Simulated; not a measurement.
LaOF: settings compared

The command:

```bash
dft run input.yaml --threads 1 --pin off --max-ram 2560MiB --backend cpu --events-out ev --progress --plain --runs-dir out
```

input.yaml:

```yaml
crystal:
  lattice:
    - [2.02774962, 1.17071881, 6.7448128]
    - [-2.02774962, 1.17071881, 6.7448128]
    - [0.0, -2.34144764, 6.7448128]
  atoms:
    - { symbol: La, position: [0.242, 0.242, 0.242] }
    - { symbol: La, position: [0.758, 0.758, 0.758] }
    - { symbol: O, position: [0.37, 0.37, 0.37] }
    - { symbol: O, position: [0.63, 0.63, 0.63] }
    - { symbol: F, position: [0.122, 0.122, 0.122] }
    - { symbol: F, position: [0.878, 0.878, 0.878] }
  symmetry: { tolerance: 0.0003 }
kpoints:
  mp_grid: { grid: [5, 5, 5], shift: [0, 0, 0] }
magnetization:
  spin_polarized: false
scf:
  occupations: { method: fermi_dirac, width: 0.0755 }
hamiltonian:
  pseudopotentials: { kind: paw }
  xc: r2scan
basis:
  ecutwfc: 500
output:
  forces: true
  stress: true
  eigenvalues: true
  write_density: true
  write_potential: true
  elf: true
  volumetric_format: npy
```

Origin of the cell: a database entry, scaled a little.

Output of this run (shortened):

```
Warning: crystal.lattice misses the space group found at crystal.symmetry.tolerance 3.0e-4 in a digit that the deck types, which is why this is a warning: making the lattice exact moves one o […]
basis.fft_grid_basis auto: the FFT boxes are laid along the combinations [[1, -1, 0], [0, 1, 0], [0, -1, 1]] of the cell's own vectors, 4.055, 7.140 and 4.055 Å long. The dense box has 30×54×30 points. […]
Pseudopotentials: kind: paw
Pseudopotential: La, paw, valence charge 11, recommended cutoff 500 eV (meta_gga), La.paw
Pseudopotential: O, paw, valence charge 6, recommended cutoff 500 eV (meta_gga), O.paw
Pseudopotential: F, paw, valence charge 7, recommended cutoff 500 eV (meta_gga), F.paw
Functional definition: r2SCAN
  exchange = r2scan_x(k0 = k0, k1 = k1, a1 = a1)
  correlation = r2scan_c
Crystal: 6 atoms, lattice volume = 96.070 Å³
Basis set: ecut = 500 eV, 2449 PW (Γ), FFT grids on a1−a2, a2, −a2+a3, exchange–correlation on 120×216×120 points (64 copies of the dense FFT grid, shifted against one another)
[… 13 lines left out …]
Initial density: superposition of atomic densities (neutral atoms: chi_scale 0, normalization atom), corrected by the library's trained network
Functional: x = r2scan, c = r2scan; τ floored in thin density (d = 2e-4 eV/Å³)
SCF iter   1: F=—  HF=-15296.685801 eV  Δρ=1.55e-2  dr2=3.55e-1  dr2_τ=1.96e-1
SCF iter   2: F=—  HF=-15296.799216 eV  Δρ=8.94e-3  dr2=3.99e-2  dr2_τ=1.58e-2  defer=18
SCF iter   3: F=—  HF=-15296.793684 eV  Δρ=3.14e-3  dr2=9.60e-3  dr2_τ=7.99e-4  defer=18
SCF iter   4: F=—  HF=-15296.792615 eV  Δρ=1.49e-3  dr2=1.79e-3  dr2_τ=1.25e-4  defer=18
SCF iter   5: F=—  HF=-15296.792417 eV  Δρ=4.06e-4  dr2=9.91e-5  dr2_τ=1.11e-5  defer=18
SCF iter   6: F=—  HF=-15296.792455 eV  Δρ=9.14e-5  dr2=1.29e-5  dr2_τ=4.23e-7  defer=18
SCF iter   7: F=—  HF=-15296.792458 eV  Δρ=3.99e-5  dr2=2.00e-6  dr2_τ=9.62e-8  defer=18
SCF iter   8: F=-15296.792458 eV  HF=-15296.792458 eV  Δρ=3.94e-6  dr2=2.55e-8  dr2_τ=1.28e-9
SCF 1 converged in 8 iterations: F = -15296.792458 eV  dr2 = 2.55e-8
SCF converged after 8 iterations
Free energy (F): -15296.792458 eV
Harris-Foulkes:  -15296.792458 eV  (|F-HF|=1.75e-9)
Internal energy: -15296.792454 eV  (E = F + TS)
E sigma→0 (E₀):  -15296.792456 eV
Entropy (-TS):   -0.000004 eV (-0.001 meV/atom)
Fermi energy:    10.424849 eV
--- Per-component energies (eV) ---
  E_band       = -134.441634
  E_kinetic    = 1151.407080
  E_local      = -2470.544103  (includes V_loc(G=0)·N_el)
  E_nonlocal   = 430.874925
  E_hartree    = 906.880417
  E_xc         = -571.650970
  E_vxc        = -767.099169  (∫ρ·V_xc dr)
  E_paw        = -11602.299565  (= ΣΔE_a)
  E_vpaw       = -339.713356  (= ΣTr[D̂ρ^β])
  E_aug_tail   = 0.003989  (compensation charges beyond the density's cutoff)
  E_vtau       = 46.862361  (kinetic-family band-sum trace: ∫τ·v_τ [+ j·A + Jᵃ·Aᵃ] dr)
  E_ewald      = -3141.474587
  E_core_change = 0.010360  (= ΣΔE_core)
  E_smearing   = -0.000004  (= −TS)
  Σ components = -15296.792458   (vs F -15296.792458, Δ=0.00e0)
--- Forces (eV/Å), atoms counted from 1 ---
  atom   1  La     0.000000    -0.000002     7.503660
  atom   2  La     0.000000     0.000002    -7.503660
  atom   3  O      0.000000    -0.000001     2.832461
  atom   4  O      0.000000     0.000001    -2.832461
  atom   5  F      0.000000    -0.000000     0.996015
  atom   6  F      0.000000     0.000000    -0.996015
  max |Σ_I F_I| component: 8.88e-16 eV/Å
--- Stress (GPa, compression-positive) ---
        2.842507       0.000000       0.000000
        0.000000       2.842507       0.000003
        0.000000       0.000003      -7.762994
  P = ⅓ Tr σ = -0.6927 GPa (-6.927 kbar)
```

The same input was run again with these changes:

1. `hamiltonian.dispersion` default → d4; `basis.ecutwfc` 500 → "36.7 Ry"; `hamiltonian.hubbard` default → { sites: [{ species: La, l: f, u_eff: 6.0 }], double_counting: fll }
2. `crystal.symmetry` { tolerance: 0.0003 } → { detect: false }; `scf.mixing.algorithm` default → msr1; `scf.mixing.beta` default → 0.1; `scf.mixing.ndim` default → 8; `scf.algorithm` default → direct_min
3. `hamiltonian.dispersion` default → d4
4. `crystal.atoms[0].symbol` La → la; `scf.max_iter` default → 80

```tsv
run	end	SCF iterations	P (GPa)	max force component (eV/Å)	gap on mesh (eV)	moment (μB)	ΔE(σ→0) (meV/atom)
base	converged	8	-0.69	7.504	1.87	–	0
1	converged	10	1.11	7.570	1.98	–	–
2	converged	8	-0.69	7.504	1.87	–	0.00
3	converged	8	-1.43	7.516	1.87	–	–
4	input refused	0	–	–	–	–	–
```

Energies are compared only where functional, datasets, charge and starting cell are the same.

Caveats of the base run: no spin-orbit coupling, though heavy elements are present; the database entry stands far from equilibrium and may be faulty.

Run 1: the cutoff lies below the datasets' advice.

Time of the base run: 5.4 s of wall time on 1 CPU thread(s) of a shared host, from the program's own first density.
